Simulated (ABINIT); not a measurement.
Wanted: the native input for an ABINIT 10.8.3 (patched build) run.

```yaml
Task: single point
Functional: PBEsol
Potentials_or_basis: PseudoDojo NC SR PBEsol v0.4.1 standard
Cutoff: 1170 eV
k_mesh: 6 × 6 × 6
Occupations: fermi-dirac, width 0.05 eV
Spin: no spin polarisation
```

The system is Sn3Se.

```xyz
4
Lattice="0.0000 3.7331 3.7331 3.7331 0.0000 3.7331 3.7331 3.7331 0.0000" Properties=species:S:1:pos:R:3 pbc="T T T"
Sn    3.7317    3.7744    3.7167
Sn    5.5948    5.6133    5.5962
Sn    1.8539    1.8705    1.8583
Se   -0.0082   -0.0265   -0.0237
```

The cell comes from a database or a generator and needn't be the stable form of this composition.

The cell isn't the ideal one: atoms moved at random, drawn with an rms of 0.05 Å.

The input as run:

run.abi

```
# Pseudopotentials
pp_dirpath "./"
pseudos "Sn.upf, Se.upf"

# Structure
acell 3*1.0 Angstrom
rprim
     0.0000000000     3.7331380000     3.7331380000
     3.7331380000     0.0000000000     3.7331380000
     3.7331380000     3.7331380000     0.0000000000
ntypat 2
znucl 50 34
natom 4
typat 1 1 1 2
xcart
     7.0519770365     7.1325265553     7.0234552547
    10.5726499073    10.6076478196    10.5752601124
     3.5034243533     3.5347327054     3.5117417366
    -0.0155695208    -0.0500383374    -0.0448673095
chkprim 0
chksymtnons 0
tolsym 1.0e-6

# Plane-wave basis
ecut 43.0

# k points
kptopt 1
ngkpt 6 6 6
nshiftk 1
shiftk 0.0 0.0 0.0

# Exchange and correlation
ixc -116133

# Bands and occupations
nband 35
occopt 3
tsmear 0.00183747

# SCF cycle
nstep 100
tolvrs 1.0e-10

# Output
iomode 3
prtwf 0
prtden 0
prteig 0
prtebands 0
```

Potentials or basis: PseudoDojo NC SR PBEsol v0.4.1 standard.

Command:

```sh
$ abinit run.abi > log 2>&1
```

Results of the run:

```json
{"Pressure": "-3.1 GPa", "Largest force": "0.136 eV/Å", "Band gap on the k mesh": "none (metal or under the smearing width)", "Valence electrons inside the program's atomic spheres": "Sn 10.54, 10.51, 10.52; Se 13.15"}
```

It took 28 min on 1 thread of Arm Neoverse V1, on a shared host, peak memory 0.66 GiB.
